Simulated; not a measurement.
Crystal: MgO2.

```
CELL_PARAMETERS angstrom
4.82861 0.00000 0.00000
0.00000 4.82861 0.00000
0.00000 0.00000 4.82861
ATOMIC_POSITIONS crystal
Mg 0.00000 0.00000 0.00000
Mg 0.50000 0.00000 0.50000
Mg 0.50000 0.50000 0.00000
Mg 0.00000 0.50000 0.50000
O 0.58942 0.91058 0.08942
O 0.91058 0.08942 0.58942
O 0.08942 0.58942 0.91058
O 0.41058 0.41058 0.41058
O 0.58942 0.58942 0.58942
O 0.91058 0.41058 0.08942
O 0.08942 0.91058 0.41058
O 0.41058 0.08942 0.91058
```

The cell is a database's computed one.

| Item | Value |
| --- | --- |
| Program | unnamed code |
| Task | single point |
| Functional | PBE |
| Potentials or basis | all-electron LAPW, scalar-relativistic |
| Cutoff | 597 eV (chosen from the basis error) |
| Basis error allowed | 0.001 eV/atom |
| k mesh | 6 × 6 × 6 |
| Occupations | fermi-dirac, width 0.05 eV |
| Spin | no spin polarisation |

On this cell: pressure 5.6 GPa; largest force 0.084 eV/Å; band gap on the k mesh 3.98 eV, indirect (least direct gap 4.11 eV).

The same run follows on a disturbed copy (atoms moved at random, drawn with an rms of 0.05 Å):

```
Mg O
1.0
     4.82861    0.00000    0.00000
     0.00000    4.82861    0.00000
     0.00000    0.00000    4.82861
Mg O
4 8
Cartesian
  -0.0222 -0.0440 -0.0429
  2.4026 -0.0456 2.4105
  2.4010 2.3777 -0.0171
  0.0226 2.4314 2.4017
  2.8647 4.3586 0.3944
  4.3668 0.4272 2.8353
  0.4399 2.8368 4.4186
  2.0539 1.9843 1.9240
  2.8321 2.8730 2.8870
  4.3859 2.0452 0.4740
  0.4403 4.3574 2.0187
  1.9934 0.4084 4.3776
```

Task: What does the disturbed cell give?

Result: The energy moves by +15.5 meV/atom; pressure 5.9 GPa; largest force 1.086 eV/Å; band gap on the k mesh 3.65 eV, indirect (least direct gap 3.76 eV).

Forces on the atoms (eV/Å):
```
Mg   0.223  0.451  0.435
Mg   0.116  0.428 -0.279
Mg   0.200  0.143 -0.018
Mg  -0.113 -0.417  0.327
O   -0.328  0.220  0.113
O    0.528 -0.119 -0.162
O    0.109  0.015 -0.364
O   -0.313  0.119  1.020
O    0.046 -0.781 -0.753
O    0.000 -0.792 -0.284
O   -0.346  0.739 -0.258
O   -0.121 -0.006  0.222
```

Stress tensor (GPa, compression positive):
```
 5.59  1.21 -0.25
 1.21  6.03 -1.74
-0.25 -1.74  6.12
```

A k mesh can miss the band edges.

Of two timed runs behind this (PBE single point; inputs of 12 atoms), the shorter needed 20 s of wall time and the longer 3.7 min, on 8 threads of Arm Neoverse V2. Launch command: `dft run input.yaml --threads 8 --pin off --max-ram 20480MiB --backend cpu --events-out ev --progress --plain --runs-dir out`. The hosts were shared, so the times are rough. The program was a development build.
